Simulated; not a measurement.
Runs of the program on NbB2. The structure is hexagonal, space group P6/mmm (No. 191). Conventional cell: a = 3.086 Å, b = 3.086 Å, c = 3.306 Å, α = 90.00°, β = 90.00°, γ = 120.00°. Around Nb (site symmetry 6/mmm) lie 12 B at 2.43 Å. Around B (site symmetry -6m2) lie 3 B at 1.78 Å.

```tsv
task	level	potentials or basis	spin	U	cell	k mesh	cutoff (eV)	smearing	hubbard projectors	double counting	other keys	mesh quality	gap on the mesh (eV)	pressure (GPa)
computed Hubbard U	RPBE+D4+U	PseudoDojo stringent (PBE files)	collinear, random start	Nb d U = 5.3 eV	as given	7 × 7 × 6	1116	fermi-dirac 0.025 eV	atomic	fll (the default)	-	not flagged	none	-13.5
density of states	revPBE	built-in PAW	SOC, no magnetisation	-	as given	10 × 10 × 8	420	gaussian 0.025 eV	-	-	-	not flagged	none	(a)
single point	revPBE+D3(BJ)	built-in PAW	SOC, no magnetisation	-	as given	10 × 10 × 8	420	gaussian 0.05 eV	-	-	-	not flagged	none	(b)
projected density of states	PBE0+D4	built-in PAW	SOC, no magnetisation	-	as given	6 × 6 × 5	420	gaussian 0.15 eV	-	-	crystal.symmetry = detect False; scf.initial_density.chi_scale = 0.1	coarse	none	-6.1
electron localisation function	r2SCAN+rVV10+U	built-in PAW earlier set	off	Nb d U = 6.0 eV	as given	10 × 10 × 8	710	tetrahedron	ortho-atomic (the default)	fll	hamiltonian.hubbard = {"sites": [{"species": "Nb", "l": "d", "u_eff": 	not flagged	none	5.8
single point	revPBE+U	PseudoDojo standard (PBE files)	SOC, no magnetisation	Nb d U = 4.5 eV	as given	10 × 10 × 8	1116	gaussian 0.1 eV	atomic	fll (the default)	-	not flagged	none	-0.5
density of states	r2SCAN	built-in PAW	SOC, no magnetisation	-	cell strained at random at fixed volume	8 × 8 × 6	500	methfessel-paxton 0.1 eV	-	-	-	not flagged	none	5.8
```

Task: Fill in the values left out.

Result: (a) 9.4; (b) -6.4.

Caveats: some runs use coarse meshes; the PAW data sets come from PBE, with cores solved anew for the run's functional, which leaves a small shift of forces and pressure (some runs); pairwise dispersion overbinds metals, which lowers pressure and volume (some runs); the U is typed as a test and isn't derived for this compound (some runs); the potentials were made for another functional, which shifts forces and pressure (some runs); the thresholds are loose for stress (some runs); U without spin polarisation on a metal has little footing (some runs); the magnetic or orbital state may not be the lowest (some runs).

A k mesh can miss the band edges, and rows without SOC leave out spin-orbit coupling on Nb.

A gap of «none» marks a metal or a gap under the smearing width.

Timing: 7 timed runs behind this (inputs of 3 atoms) needed 2.8 s to 3.8 min of wall time each (median 13 s), on 2 threads of Arm Neoverse V2 or Intel Xeon Platinum 8488C (Sapphire Rapids). For example: revPBE+D3(BJ) single point with spin-orbit coupling, 2.8 s; revPBE+U single point with spin-orbit coupling, 13 s. Launch command: `dft run input.yaml --threads 2 --pin off --max-ram 5120MiB --backend cpu --events-out ev --progress --plain --runs-dir out`. Each time covers all that its run computed. The hosts were shared with other jobs. The program was a development build.
